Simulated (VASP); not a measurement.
A calculation with VASP 6.6.1 of CsH (ASE script, structure typed inline):

Contents of run.py:

```python
from ase import Atoms
from ase.calculators.vasp import Vasp
from ase.dft.bandgap import bandgap

atoms = Atoms(
    ['Cs', 'H'],
    cell=[[3.81840854, 0.0, 0.0], [0.0, 3.81840854, 0.0], [0.0, 0.0, 3.81840854]],
    scaled_positions=[[0.0, 0.0, 0.0], [0.5, 0.5, 0.5]],
    pbc=True,
)
calc = Vasp(
    directory='calc',
    xc='pbe',
    pp='PBE',
    setups='recommended',
    pp_version='54',
    prec='Accurate',
    encut=520,
    ediff=1e-06,
    ismear=0,
    sigma=0.1,
    lreal=False,
    lasph=True,
    nelm=60,
    algo='Fast',
    isif=2,
    lwave=False,
    lcharg=False,
    kpts=[7, 7, 7],
    gamma=True,
)
atoms.calc = calc

print('energy (eV):', atoms.get_potential_energy())
print('free energy (eV):', atoms.get_potential_energy(force_consistent=True))
print('forces (eV/A):')
print(atoms.get_forces())
print('stress (eV/A^3, Voigt):', atoms.get_stress())
print('Fermi level (eV):', calc.get_fermi_level())
gap, top, bottom = bandgap(calc)
print('band gap (eV):', gap, 'from (spin, k, band)', top, 'to', bottom)
```

Potentials or basis: VASP PAW PBE potentials, release 54 (Cs_sv, H).

Command:

```console
$ python run.py
```

The cell comes from a database or a generator and needn't be the stable form of this composition.

Write the same calculation in another form: native input, structure from a POSCAR.

As run:

The input INCAR:

```
SYSTEM = CsH
PREC = Accurate
ENCUT = 520
EDIFF = 1E-6
ISMEAR = 0
SIGMA = 0.1
LREAL = .False.
LASPH = .True.
NELM = 60
ALGO = Normal
ISIF = 2
LWAVE = .False.
LCHARG = .False.
GGA = PE
```

File KPOINTS:

```
Automatic mesh
0
Gamma
  7 7 7
  0 0 0
```

POSCAR

```
CsH
1.0
    3.8184085400      0.0000000000      0.0000000000
    0.0000000000      3.8184085400      0.0000000000
    0.0000000000      0.0000000000      3.8184085400
Cs H
1 1
Cartesian
    0.0000000000      0.0000000000      0.0000000000
    1.9092042700      1.9092042700      1.9092042700
```

Potentials or basis: VASP PAW PBE potentials, release 54 (Cs_sv, H).

Run with:

```bash
$ cat potpaw_PBE.54/Cs_sv/POTCAR potpaw_PBE.54/H/POTCAR > POTCAR
$ mpirun -np 1 vasp_std > vasp.out
```

Both were run:

|  | ASE script, structure typed inline | native input, structure from a POSCAR |
| --- | --- | --- |
| Pressure | 0.4 GPa | 0.4 GPa |
| Band gap on the k mesh | 3.05 eV, indirect (least direct gap 3.17 eV) | 3.05 eV, indirect (least direct gap 3.17 eV) |

Keys that steer only the numerical path or the files written may differ.

Caveat: spin-orbit coupling is left out, which moves the levels of the heavy elements; an odd mesh through Γ misses points on the zone boundary, where band edges often lie.

Cost: of two timed runs behind this (PBE single point; inputs of 2 atoms), the shorter took 4 s of wall time and the longer 6.3 s, on one MPI rank of Intel Xeon 6975P-C (Granite Rapids). The hosts were shared, so the times are rough.
